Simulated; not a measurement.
MgZn2O3 (P-3m1) from a database of computed structures, relaxed with r2SCAN in a PAW code: the symmetry is P-3m1 (No. 164, trigonal); conventional cell a = 3.006 Å, c = 7.343 Å, 9.58 Å³ an atom. Around Mg lie 6 O at 2.10 Å; around Zn lie 6 O at 2.13–2.14 Å; around O lie 3 Mg at 2.10 Å and 3 Zn at 2.14 Å; around O lie 6 Zn at 2.13 Å. The primitive cell holds 6 atoms in 57.45 Å³. The values are computed, spin-unpolarised, and not measurements.

Computed values: HSE06 (6×6×2) gives a least gap of 3.76 eV, direct. PBEsol's static dielectric constant, on its own cell and averaged over directions, is 19.8.

(1) What is the density?

(2) At what wavelength does absorption set in by HSE06, excitons left aside?

(3) As a gate dielectric 3 nm thick, what equivalent oxide thickness and capacitance would it have, with 3.9 for amorphous SiO₂?

Results:

(1) The cell holds 1 Mg, 2 Zn, 3 O: M = 1×24.305 + 2×65.380 + 3×15.999 = 203.06 u in V = 57.45 Å³. ρ = 1.66054 × M/V = 1.66054 × 203.06/57.45 = 5.869 g/cm³, for the static r2SCAN lattice.

(2) λ = 1239.84 eV nm/E: 330 nm for the least gap. That lies in the ultraviolet, so by this gap the crystal is transparent to visible light.

(3) EOT = t × 3.9/κ = 3 × 3.9/19.8 = 0.59 nm; C/A = ε₀κ/t = 8.854 × 19.8/3 = 58.4 fF/µm². This takes the ideal crystal's mean κ, without interface layers; the tensor is anisotropic (17.6, 20.8, 20.8), so an oriented film differs.

The meshes of the hybrids are coarse, so their gaps aren't converged to the digits shown.

Wall-clock times: PBE band structure (6 atoms), 3 s; PBE relaxation (6 atoms), 11 s; PBEsol relaxation (6 atoms), 13 s; r2SCAN relaxation (6 atoms), 18 s; HSE06 single point (6 atoms), 31 s; PBEsol phonon run, 2.2 min. They ran on 4 threads of Arm Neoverse V1. Launch command: `dft run input.yaml --threads 4 --pin off --max-ram 6451MiB --backend cpu --events-out ev --progress --plain --runs-dir out`. This isn't a like-for-like benchmark. The hosts were shared, and the program was a development build.
